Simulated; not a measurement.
NiBi: relaxation of cell and atoms with LDA

NiBi:

```
CELL_PARAMETERS angstrom
4.11794 0.00000 0.00000
-2.05897 3.56624 0.00000
0.00000 0.00000 5.24381
ATOMIC_POSITIONS crystal
Bi 0.66667 0.33333 0.75000
Bi 0.33333 0.66667 0.25000
Ni 0.00000 0.00000 0.00000
Ni 0.00000 0.00000 0.50000
```

The cell comes from a database or a generator and needn't be the stable form of this composition.

```
Program             : unnamed code
Task                : relaxation of cell and atoms
Functional          : LDA
Potentials or basis : built-in PAW
Cutoff              : 420 eV (not typed: the program's choice for these potentials)
k mesh              : 8 × 8 × 5
Occupations         : fermi-dirac, width 0.05 eV
Spin                : collinear spin, ferromagnetic start
Starting moments    : [0.0, 0.0, 1.0, 1.0] μB
```

- Relaxed volume: 18.28 Å³/atom
- Relaxed cell: a = 4.060 Å, b = 4.060 Å, c = 5.124 Å, α = 90.00°, β = 90.00°, γ = 120.00°
- Space group after relaxing (to 0.05 Å): P6_3/mmc (No. 194)
- Energy gained by relaxing: 17.1 meV/atom
- Ionic steps: 6
- Pressure after relaxing: 0.0 GPa
- Band gap on the k mesh: none (metal or under the smearing width)
- Net moment: 0.00 μB per cell
- Absolute moment: 0.00 μB per cell

Step by step:
```
step  energy change (eV)  largest force (eV/Å)  volume (Å³)
   1              0.0000                0.0000        77.01
   2             -0.0414                0.0000        70.85
   3             -0.0689                0.0000        73.40
   4             -0.0695                0.0000        73.17
   5             -0.0696                0.0000        73.14
   6             -0.0683                0.0000        73.14
```

Final structure:
```
Bi Ni
1.0
     4.05988    0.00000    0.00000
    -2.02994    3.51596    0.00000
     0.00000    0.00000    5.12366
Bi Ni
2 2
Direct
  0.66667 0.33333 0.75000
  0.33333 0.66667 0.25000
  0.00000 0.00000 0.00000
  0.00000 0.00000 0.50000
```

Levels at points of the mesh, in eV from the Fermi level:
Spin up:
```tsv
k point	band 30	band 31	band 32	band 33	band 34	band 35	band 36	band 37
(0.00, 0.00, 0.00)	-1.08	0.18	0.81	0.81	2.53	2.53	2.82	3.76
(0.00, -0.50, 0.00)	-1.61	-1.37	-1.12	-1.06	-0.74	1.43	3.69	4.26
```
Spin down:
| k point | band 29 | band 30 | band 31 | band 32 | band 33 | band 34 | band 35 | band 36 | band 37 | band 38 |
| --- | --- | --- | --- | --- | --- | --- | --- | --- | --- | --- |
| (0.00, 0.00, 0.00) | -1.08 | -1.08 | 0.18 | 0.81 | 0.81 | 2.53 | 2.53 | 2.82 | 3.76 | 4.44 |
| (0.00, -0.50, 0.00) | -1.88 | -1.61 | -1.37 | -1.12 | -1.06 | -0.74 | 1.43 | 3.69 | 4.26 | 5.17 |

Wall time 45 s on 2 threads of Arm Neoverse V1, with other jobs on the host, peak memory 0.46 GiB.

Caveat: the plane-wave basis is chosen anew once the cell has moved, so the energies of steps on either side of that aren't comparable; spin-orbit coupling is left out, which moves the levels of the heavy elements; the PAW data sets come from PBE, with cores solved anew for the run's functional, which leaves a small shift of forces and pressure; the starting moments weren't kept.
